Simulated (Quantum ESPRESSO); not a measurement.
The system is TaW.

```xyz
2
Lattice="1.6141 -2.3070 0.0000 1.6141 2.3070 0.0000 0.0000 0.0000 4.5214" Properties=species:S:1:pos:R:3 pbc="T T T"
W     1.6141    0.0000    2.2607
Ta    0.0000    0.0000    0.0000
```

The cell comes from a database or a generator and needn't be the stable form of this composition.

| Item | Value |
| --- | --- |
| Program | Quantum ESPRESSO 7.5 |
| Task | phonons and electron-phonon coupling |
| Functional | PBEsol |
| Potentials or basis | GBRV 1.5 PBEsol |
| Cutoff | 762 eV |
| Density cutoff | 6095 eV |
| k mesh | 6 × 6 × 4 |
| Occupations | methfessel-paxton, width 0.272 eV |
| Spin | no spin polarisation |
| Mixing beta | 0.5 |
| Most SCF iterations | 120 |
| SCF threshold | 4e-10 Ry |
| q mesh | 2 × 2 × 1 |

The cell and the atoms were relaxed first, to 16.53 Å³/atom (a = 2.808 Å, b = 2.808 Å, c = 4.474 Å, α = 90.00°, β = 90.00°, γ = 110.45°), and the response was taken there.

```
CELL_PARAMETERS angstrom
1.60172 -2.30655 0.00000
1.60172 2.30655 0.00000
0.00000 0.00000 4.47355
ATOMIC_POSITIONS crystal
W 0.50000 0.50000 0.50000
Ta 0.00000 0.00000 0.00000
```

Question: Is this structure dynamically stable at this level, and how far does the spectrum reach?

Answer: Yes, as far as this q mesh shows: no mode on the path is imaginary. The highest frequency is 217 cm⁻¹.

Phonon frequencies at the corners of the path (cm⁻¹, interpolated; i marks imaginary ones):
| point | frequencies |
| --- | --- |
| Γ | 0 0 0 141 174 198 |
| X | 138 160 170 182 195 203 |
| S | 134 136 137 164 175 200 |
| R | 134 136 137 164 175 200 |
| A | 163 168 171 174 175 201 |
| Z | 99 100 123 124 140 141 |
| Y | 132 139 181 183 217 217 |
| X1 | 138 160 170 182 195 203 |
| A1 | 163 168 171 174 175 201 |
| T | 161 164 178 181 182 217 |

Harmonic thermodynamics per atom at this volume (zero-point energy 28.6 meV, Debye temperature from the second moment 292 K):
| T (K) | free energy (meV) | entropy (k_B) | heat capacity Cv (k_B) |
| --- | --- | --- | --- |
| 50 | 28.3 | 0.28 | 0.79 |
| 100 | 25.0 | 1.26 | 2.02 |
| 200 | 6.4 | 2.94 | 2.70 |
| 298.15 | -23.4 | 4.05 | 2.86 |
| 500 | -108.1 | 5.56 | 2.95 |
| 800 | -271.2 | 6.95 | 2.98 |

Phonon states per cell in windows of 10 cm⁻¹ (negative: imaginary):
```csv
from (cm⁻¹),total,W,Ta
0,0.00,0.00,0.00
10,0.00,0.00,0.00
20,0.00,0.00,0.00
30,0.01,0.00,0.00
40,0.02,0.01,0.01
50,0.03,0.01,0.01
60,0.04,0.02,0.02
70,0.06,0.03,0.03
80,0.09,0.05,0.04
90,0.12,0.06,0.06
100,0.18,0.09,0.09
110,0.24,0.12,0.12
120,0.38,0.17,0.21
130,0.66,0.26,0.40
140,0.69,0.35,0.34
150,0.58,0.34,0.25
160,0.79,0.55,0.25
170,0.86,0.59,0.28
180,0.45,0.18,0.27
190,0.51,0.11,0.40
200,0.19,0.04,0.15
210,0.07,0.01,0.06
```

A q mesh this small can miss soft modes between its points.

Caveat: the k mesh is coarse (spacing up to 0.40 Å⁻¹), so the values aren't converged; the mesh is thin for the phonons of a metal; λ from interpolated matrix elements is rough: modes that symmetry makes equal can differ by tens of percent; the q mesh is small, so phonon branches between its points and thermal values are rough.

Cost: the Quantum ESPRESSO run behind this (2 atoms in its input) took 35 min on one thread of Arm Neoverse V1. The host was shared with other jobs, which can slow a run.
